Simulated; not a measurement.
Crystal: Cs2NaInF6.

```xyz
10
Lattice="0.0000 4.4525 4.4525 4.4525 0.0000 4.4525 4.4525 4.4525 0.0000" Properties=species:S:1:pos:R:3 pbc="T T T"
Cs    6.6787    6.6787    6.6787
Cs    2.2262    2.2262    2.2262
In    0.0000    0.0000    0.0000
Na    4.4525    4.4525    4.4525
F     4.4525    4.4525    6.8658
F     4.4525    4.4525    2.0392
F     4.4525    6.8658    4.4525
F     6.8658    4.4525    4.4525
F     4.4525    2.0392    4.4525
F     2.0392    4.4525    4.4525
```

| Property | Result |
| --- | --- |
| Program | unnamed code |
| Task | single point |
| Functional | PBE |
| Potentials or basis | built-in PAW |
| Cutoff | 420 eV (not typed: the program's choice for these potentials) |
| k mesh | 5 × 5 × 5 |
| Occupations | fermi-dirac, width 0.05 eV |
| Spin | no spin polarisation |

On this cell: pressure 5.5 GPa; largest force 1.224 eV/Å; band gap on the k mesh 6.01 eV, indirect (least direct gap 6.02 eV).

The same run follows on a disturbed copy (atoms moved at random, drawn with an rms of 0.05 Å):

```
Cs In Na F
1.0
     0.00000    4.45250    4.45250
     4.45250    0.00000    4.45250
     4.45250    4.45250    0.00000
Cs In Na F
2 1 1 6
Direct
  0.75506 0.74416 0.74997
  0.25410 0.25292 0.25000
  0.99649 0.00849 0.99194
  0.49581 0.50431 0.50154
  0.76028 0.77739 0.22729
  0.22323 0.22634 0.77548
  0.77403 0.22393 0.77148
  0.23186 0.76283 0.77556
  0.22491 0.76302 0.23122
  0.77523 0.23422 0.22743
```

**Question.** What does the disturbed cell give?

**Answer.** The energy moves by +10.3 meV/atom; pressure 5.8 GPa; largest force 2.182 eV/Å; band gap on the k mesh 5.95 eV, indirect (least direct gap 5.97 eV).

Forces in eV/Å, atoms in the order of the input:
```
Cs   0.075 -0.097  0.026
Cs  -0.031 -0.071 -0.074
In  -0.034  1.545 -1.290
Na  -0.060 -0.027  0.033
F    0.016  0.044 -0.770
F   -0.051  0.059  2.087
F   -0.007 -2.182  0.002
F   -1.025 -0.051  0.019
F    0.058  0.778  0.038
F    1.058  0.001 -0.069
```

Stress tensor (GPa, compression positive):
```
 4.93  0.01 -0.01
 0.01  6.26  0.04
-0.01  0.04  6.15
```

Caveats: odd divisions of the mesh miss points on the zone boundary, where band edges often lie, so the gap on the mesh can be too wide; spin-orbit coupling is left out, which moves the levels of the heavy elements; forces of over 1 eV/Å show positions far from the minimum, so gaps and moduli don't describe the material at rest (some runs).

A k mesh can miss the band edges.

Of two timed runs behind this (PBE single point; inputs of 10 atoms), the shorter took 2.8 s of wall time and the longer 32 s, on 4 threads of Arm Neoverse N1. Launch command: `dft run input.yaml --threads 4 --pin off --max-ram 10240MiB --backend cpu --events-out ev --progress --plain --runs-dir out`. The hosts were shared, and the program was a development build.
